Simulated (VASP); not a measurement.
# SnS (Fm-3m) in VASP: a series of runs

Runs on SnS. Level: PBE+D3(BJ). Tasks: single point, relaxation of cell and atoms.

Program: VASP 6.6.1. These are calculated values, not measurements. Logs are shortened: lines on timing, memory, paths and dates and some standing lists are left out, and cuts for length are marked.

## 1. The crystal as given

Symmetry: Fm-3m, No. 225, cubic system. The conventional cell has a = 5.768 Å, b = 5.768 Å, c = 5.768 Å, α = 90.00°, β = 90.00°, γ = 90.00°. Around Sn (site symmetry m-3m) lie 6 S at 2.88 Å. Around S (site symmetry m-3m) lie 6 Sn at 2.88 Å.

Measurements of this composition are mostly on another form, of space group No. 62.

## 2. Single point, PBE+D3(BJ)

The input, INCAR:

```
SYSTEM = SnS
ALGO     = Fast           ! electronic algorithm
EDIFF    = 1E-7           ! SCF threshold, eV
ENCUT    = 520            ! plane-wave cutoff, eV
GGA      = PE             ! functional
ISIF     = 2              ! what is computed and relaxed
ISMEAR   = 0              ! smearing method
IVDW     = 12             ! dispersion correction
LASPH    = .True.         ! aspherical terms in the spheres
LCHARG   = .False.        ! write CHGCAR
LREAL    = .False.        ! projectors in reciprocal space
LWAVE    = .False.        ! write WAVECAR
NBANDS   = 17             ! bands
NELM     = 100            ! most SCF steps
PREC     = Accurate       ! precision mode
SIGMA    = 0.02           ! smearing width, eV
```

The input, KPOINTS:

```
k-points
0
Gamma
  8 8 8
  0 0 0
```

The input, POSCAR:

```
SnS
1.0
    0.0000000000      2.8841323413      2.8841323413
    2.8841323413      0.0000000000      2.8841323413
    2.8841323413      2.8841323413      0.0000000000
Sn S
1 1
Direct
    0.5000000000      0.5000000000      0.5000000000
    0.0000000000      0.0000000000      0.0000000000
```

Potentials or basis: VASP PAW PBE potentials, release 64 (Sn_d, S).

Launch:

```bash
$ cat potpaw_PBE.64/Sn_d/POTCAR potpaw_PBE.64/S/POTCAR > POTCAR
$ mpirun -np 1 vasp_std > vasp.out
```

OUTCAR:

```text
SYSTEM = SnS
   EDIFF = 1E-7
   ENCUT = 520
   GGA = PE
   ISIF = 2
   ISMEAR = 0
   IVDW = 12
   LASPH = .True.
   LREAL = .False.
   NELM = 100
   PREC = Accurate
 IVDW          = 12

 ion  position               nearest neighbor table
   1  0.500  0.500  0.500-   2 2.88   2 2.88   2 2.88   2 2.88   2 2.88   2 2.88
   2  0.000  0.000  0.000-   1 2.88   1 2.88   1 2.88   1 2.88   1 2.88   1 2.88

  LATTYP: Found a face centered cubic cell.
 ALAT       =     5.7682646826

  Lattice vectors:

 A1 = (   0.0000000000,   2.8841323413,   2.8841323413)
 A2 = (   2.8841323413,   0.0000000000,   2.8841323413)
 A3 = (   2.8841323413,   2.8841323413,   0.0000000000)

Analysis of symmetry for initial positions (statically):
=====================================================================
 Subroutine PRICEL returns:
 Original cell was already a primitive cell.

 Routine SETGRP: Setting up the symmetry group for a
 face centered cubic supercell.

 Subroutine GETGRP returns: Found 48 space group operations
 (whereof 48 operations were pure point group operations)
 out of a pool of 48 trial point group operations.

The static configuration has the point symmetry O_h .

Analysis of symmetry for dynamics (positions and initial velocities):
=====================================================================
 Subroutine PRICEL returns:
 Original cell was already a primitive cell.

 Routine SETGRP: Setting up the symmetry group for a
 face centered cubic supercell.

 Subroutine GETGRP returns: Found 48 space group operations
 (whereof 48 operations were pure point group operations)
 out of a pool of 48 trial point group operations.

The dynamic configuration has the point symmetry O_h .

 Subroutine INISYM returns: Found 48 space group operations
 (whereof 48 operations are pure point group operations),
 and found     1 'primitive' translations

----------------------------------------------------------------------------------------

                                     Primitive cell

  volume of cell :      47.9817

  direct lattice vectors                    reciprocal lattice vectors
     0.000000000  2.884132341  2.884132341    -0.173362364  0.173362364  0.173362364
     2.884132341  0.000000000  2.884132341     0.173362364 -0.173362364  0.173362364
     2.884132341  2.884132341  0.000000000     0.173362364  0.173362364 -0.173362364

  length of vectors
     4.078779073  4.078779073  4.078779073     0.300272422  0.300272422  0.300272422

  position of ions in fractional coordinates (direct lattice)
     0.500000000  0.500000000  0.500000000
     0.000000000  0.000000000  0.000000000

  ion indices of the primitive-cell ions
   primitive index   ion index
                 1           1
                 2           2

----------------------------------------------------------------------------------------

 KPOINTS: k-points

Automatic generation of k-mesh.
 Grid dimensions read from file:
 generate k-points for:    8    8    8

 Generating k-lattice:

  Cartesian coordinates                     Fractional coordinates (reciprocal lattice)
    -0.021670295  0.021670295  0.021670295     0.125000000  0.000000000  0.000000000
     0.021670295 -0.021670295  0.021670295     0.000000000  0.125000000  0.000000000
     0.021670295  0.021670295 -0.021670295     0.000000000  0.000000000  0.125000000

  Length of vectors
     0.037534053  0.037534053  0.037534053

  Shift w.r.t. Gamma in fractional coordinates (k-lattice)
     0.000000000  0.000000000  0.000000000

 Subroutine IBZKPT returns following result:
 ===========================================

 Found     29 irreducible k-points:

 Following reciprocal coordinates:
            Coordinates               Weight
  0.000000  0.000000  0.000000      1.000000
  0.125000  0.000000  0.000000      8.000000
  0.250000  0.000000  0.000000      8.000000
  0.375000  0.000000  0.000000      8.000000
  0.500000  0.000000  0.000000      4.000000
  0.125000  0.125000  0.000000      6.000000
[... 16 lines left out ...]
  0.500000  0.250000  0.125000     48.000000
 -0.375000  0.250000  0.125000     24.000000
 [... further k-points ...]
   k-points           NKPTS =     29   k-points in BZ     NKDIM =     29   number of bands    NBANDS=     17
   number of dos      NEDOS =    301   number of ions     NIONS =      2
   total plane-waves  NPLWV =  27000
   dimension x,y,z NGX =    30 NGY =   30 NGZ =   30
   dimension x,y,z NGXF=    60 NGYF=   60 NGZF=   60
   ions per type =               1   1
   NGX,Y,Z   is equivalent  to a cutoff of  12.23, 12.23, 12.23 a.u.
   NGXF,Y,Z  is equivalent  to a cutoff of  24.46, 24.46, 24.46 a.u.
 SYSTEM =  SnS
   PREC   = accura    normal or accurate (medium, high low for compatibility)
   ISTART =      0    job   : 0-new  1-cont  2-samecut
   ICHARG =      2    charge: 1-file 2-atom 10-const
   ISPIN  =      1    spin polarized calculation?
   LNONCOLLINEAR =      F non collinear calculations
   LSORBIT =      F    spin-orbit coupling
   LASPH  =      T    aspherical Exc in radial PAW
   ENCUT  =  520.0 eV  38.22 Ry    6.18 a.u.   7.58  7.58  7.58*2*pi/ulx,y,z
   NELM   =    100;   NELMIN=  2; NELMDL= -5     # of ELM steps
   EDIFF  = 0.1E-06   stopping-criterion for ELM
   LREAL  =      F    real-space projection
   EDIFFG = 0.1E-05   stopping-criterion for IOM
   NSW    =      0    number of steps for IOM
   IBRION =     -1    ionic relax: 0-MD 1-quasi-New 2-CG
   NFREE  =      0    steps in history (QN), initial steepest desc. (CG)
   ISIF   =      2    stress and relaxation
   ISYM   =      2    0-nonsym 1-usesym 2-fastsym
   POTIM  = 0.5000    time-step for ionic-motion
   TEBEG  =    0.0;   TEEND  =   0.0 temperature during run
   PSTRESS=    0.0 pullay stress
   NELECT =      20.0000    total number of electrons
   NUPDOWN=      -1.0000    fix difference up-down
   EMIN   =  10.00;   EMAX   =-10.00  energy-range for DOS
   EFERMI =   0.00;   METHOD = LEGACY
   ISMEAR =     0;   SIGMA  =   0.02  broadening in eV -4-tet -1-fermi 0-gaus
   EFERMI_NEDOS =   21; number of points for ismear=-14 and -15
   IALGO  =     68    algorithm
   IMIX   =      4    mixing-type and parameters
     AMIX     =   0.40;   BMIX     =  1.00
     AMIX_MAG =   1.60;   BMIX_MAG =  1.00
  volume/ion in A,a.u.               =      23.99       161.90
  Fermi-wavevector in a.u.,A,eV,Ry     =   1.222906  2.310957 20.347491  1.495498
  Thomas-Fermi vector in A             =   2.358036
   LORBIT       =      0    0 simple, 1 ext, 2 COOP (PROOUT), +10 PAW based schemes
   GGA     = PE    functional components
   LHFCALC =     F    Hartree Fock is set to
   AEXX    =    0.0000 exact exchange contribution
   IVDW    =    12    specifies the selected vdW correction
   LEPSILON=     F    determine dielectric tensor
   LRPA    =     F    only Hartree local field effects (RPA)
 non-spin polarized calculation
 RMM-DIIS sequential band-by-band and
 Gauss-broadening in eV      SIGMA  =   0.02
  energy-cutoff  :      520.00
  volume of cell :       47.98
 maximum number of plane-waves:      1308
   NGX = 15   NGY = 15   NGZ = 15

 number of electron      19.9999991 magnetization

 Free energy of the ion-electron system (eV)
  ---------------------------------------------------
  ext. energy  EPLUGINS =         0.00000000
  ---------------------------------------------------
  free energy    TOTEN  =        -8.76934272 eV

  energy without entropy =       -8.76934272  energy(sigma->0) =       -8.76934272

 E-fermi :   6.9243     XC(G=0):  -9.8982

 val. band max:        6.8117590775   @ k =   0.5000   0.0000   0.0000
 cond. band min:       7.4696465626   @ k =  -0.3750   0.1250   0.0000
 fundamental gap:      0.6578874851
 Fermi energy:         6.9243136734

 k-point     1 :       0.0000    0.0000    0.0000
  band No.  band energies     occupation
      1     -14.8286      2.00000
      2     -14.8286      2.00000
      3     -14.8286      2.00000
      4     -14.8205      2.00000
      5     -14.8205      2.00000
      6      -7.3303      2.00000
[... 9 lines left out ...]
     16      12.7466      0.00000
     17      15.0181      0.00000

 k-point     2 :       0.1250    0.0000    0.0000
  band No.  band energies     occupation
      1     -14.8281      2.00000
      2     -14.8271      2.00000
      3     -14.8271      2.00000
      4     -14.8206      2.00000
      5     -14.8206      2.00000
      6      -7.2010      2.00000
[... 9 lines left out ...]
     16      13.1658      0.00000
     17      16.1877      0.00000

 k-point     3 :       0.2500    0.0000    0.0000
  band No.  band energies     occupation
      1     -14.8288      2.00000
      2     -14.8288      2.00000
      3     -14.8268      2.00000
      4     -14.8156      2.00000
      5     -14.8156      2.00000
      6      -6.8478      2.00000
[... 9 lines left out ...]
     16      14.1447      0.00000
     17      18.4986      0.00000

 k-point     4 :       0.3750    0.0000    0.0000
  band No.  band energies     occupation
      1     -14.8326      2.00000
      2     -14.8326      2.00000
      3     -14.8256      2.00000
      4     -14.8086      2.00000
      5     -14.8086      2.00000
      6      -6.4073      2.00000
[... 9 lines left out ...]
     16      15.6103      0.00000
     17      18.7322      0.00000

 k-point     5 :       0.5000    0.0000    0.0000
  band No.  band energies     occupation
      1     -14.8342      2.00000
      2     -14.8342      2.00000
      3     -14.8251      2.00000
      4     -14.8056      2.00000
      5     -14.8056      2.00000
      6      -6.1827      2.00000
[... 9 lines left out ...]
     16      16.9043      0.00000
     17      17.4059      0.00000

 k-point     6 :       0.1250    0.1250    0.0000
  band No.  band energies     occupation
      1     -14.8302      2.00000
      2     -14.8247      2.00000
      3     -14.8246      2.00000
      4     -14.8246      2.00000
      5     -14.8187      2.00000
      6      -7.1575      2.00000
[... 9 lines left out ...]
     16      14.0264      0.00000
     17      15.2145      0.00000

 k-point     7 :       0.2500    0.1250    0.0000
  band No.  band energies     occupation
      1     -14.8310      2.00000
      2     -14.8290      2.00000
      3     -14.8236      2.00000
      4     -14.8194      2.00000
      5     -14.8142      2.00000
      6      -6.8774      2.00000
[... 9 lines left out ...]
     16      14.8815      0.00000
     17      16.7052      0.00000

 k-point     8 :       0.3750    0.1250    0.0000
  band No.  band energies     occupation
      1     -14.8354      2.00000
      2     -14.8269      2.00000
      3     -14.8264      2.00000
      4     -14.8139      2.00000
      5     -14.8075      2.00000
      6      -6.4577      2.00000
[... 9 lines left out ...]
     16      16.1880      0.00000
     17      18.8105      0.00000
[... 203 lines left out ...]
      1     -14.8580      2.00000
      2     -14.8363      2.00000
      3     -14.8113      2.00000
      4     -14.8034      2.00000
      5     -14.8020      2.00000
      6      -5.8868      2.00000
[... 9 lines left out ...]
     16      18.3310      0.00000
     17      18.4891      0.00000

 k-point    20 :      -0.3750    0.3750    0.0000
  band No.  band energies     occupation
      1     -14.8524      2.00000
      2     -14.8286      2.00000
      3     -14.8159      2.00000
      4     -14.8078      2.00000
      5     -14.8042      2.00000
      6      -5.8305      2.00000
[... 9 lines left out ...]
     16      17.4564      0.00000
     17      19.5609      0.00000

 k-point    21 :       0.5000    0.5000    0.0000
  band No.  band energies     occupation
      1     -14.8634      2.00000
      2     -14.8396      2.00000
      3     -14.8084      2.00000
      4     -14.8004      2.00000
      5     -14.8004      2.00000
      6      -5.8248      2.00000
[... 9 lines left out ...]
     16      19.0205      0.00000
     17      19.1488      0.00000

 k-point    22 :       0.3750    0.2500    0.1250
  band No.  band energies     occupation
      1     -14.8354      2.00000
      2     -14.8297      2.00000
      3     -14.8227      2.00000
      4     -14.8151      2.00000
      5     -14.8100      2.00000
      6      -6.5601      2.00000
[... 9 lines left out ...]
     16      16.4066      0.00000
     17      16.7560      0.00000

 k-point    23 :       0.5000    0.2500    0.1250
  band No.  band energies     occupation
      1     -14.8396      2.00000
      2     -14.8263      2.00000
      3     -14.8236      2.00000
      4     -14.8118      2.00000
      5     -14.8071      2.00000
      6      -6.1803      2.00000
[... 9 lines left out ...]
     16      16.9080      0.00000
     17      18.2283      0.00000

 k-point    24 :      -0.3750    0.2500    0.1250
  band No.  band energies     occupation
      1     -14.8412      2.00000
      2     -14.8269      2.00000
      3     -14.8196      2.00000
      4     -14.8137      2.00000
      5     -14.8052      2.00000
      6      -5.9958      2.00000
[... 9 lines left out ...]
     16      17.7139      0.00000
     17      17.9933      0.00000

 [... further k-points ...]

------------------------ aborting loop because EDIFF is reached ----------------------------------------

 Edisp (eV)   -0.68324

 E8    (eV) :    -0.2951

  FORCE on cell =-STRESS in cart. coord.  units (eV):
  Direction    XX          YY          ZZ          XY          YZ          ZX
  --------------------------------------------------------------------------------------
  -------------------------------------------------------------------------------------
  Total      -0.01658    -0.01658    -0.01658    -0.00000    -0.00000     0.00000
  in kB      -0.55352    -0.55352    -0.55352    -0.00000    -0.00000     0.00000
  external pressure =       -0.55 kB  Pullay stress =        0.00 kB

 VOLUME and BASIS-vectors are now :
 -----------------------------------------------------------------------------
  energy-cutoff  :      520.00
  volume of cell :       47.98
      direct lattice vectors                 reciprocal lattice vectors
     0.000000000  2.884132341  2.884132341    -0.173362364  0.173362364  0.173362364
     2.884132341  0.000000000  2.884132341     0.173362364 -0.173362364  0.173362364
     2.884132341  2.884132341  0.000000000     0.173362364  0.173362364 -0.173362364

 POSITION                                       TOTAL-FORCE (eV/Angst)
 -----------------------------------------------------------------------------------
      2.88413      2.88413      2.88413         0.000000     -0.000000     -0.000000
      0.00000      0.00000      0.00000        -0.000000      0.000000      0.000000
 -----------------------------------------------------------------------------------
    total drift:                                0.000000      0.000000      0.000000

  FREE ENERGIE OF THE ION-ELECTRON SYSTEM (eV)
  ---------------------------------------------------
  free  energy   TOTEN  =        -9.4525778254 eV

  energy  without entropy=       -9.4525778254  energy(sigma->0) =       -9.45257783
```

Run time: 18 s. Hardware: 1 thread of Intel Xeon Platinum 8488C (Sapphire Rapids), shared host; peak memory 0.18 GiB.

Results:

- Free energy: -9.4526 eV
- Pressure: -0.1 GPa
- Band gap on the k mesh: 0.66 eV, indirect (least direct gap 0.71 eV)
- Dispersion energy per atom: -0.342 eV

Levels at points of the mesh, in eV from the valence-band top:
```csv
k point,band 8,band 9,band 10,band 11,band 12,band 13
"(0.00, 0.00, 0.00)",-2.66,-2.66,-2.66,4.90,4.90,4.90
"(0.50, 0.00, 0.00)",-2.44,-2.44,0.00,0.71,1.44,1.44
"(0.50, 0.50, 0.00)",-5.85,-4.07,-4.07,2.97,5.55,5.55
```

Caveat: spin-orbit coupling is left out, which moves the levels of the heavy elements.

(Continued in part 2 of 2.)
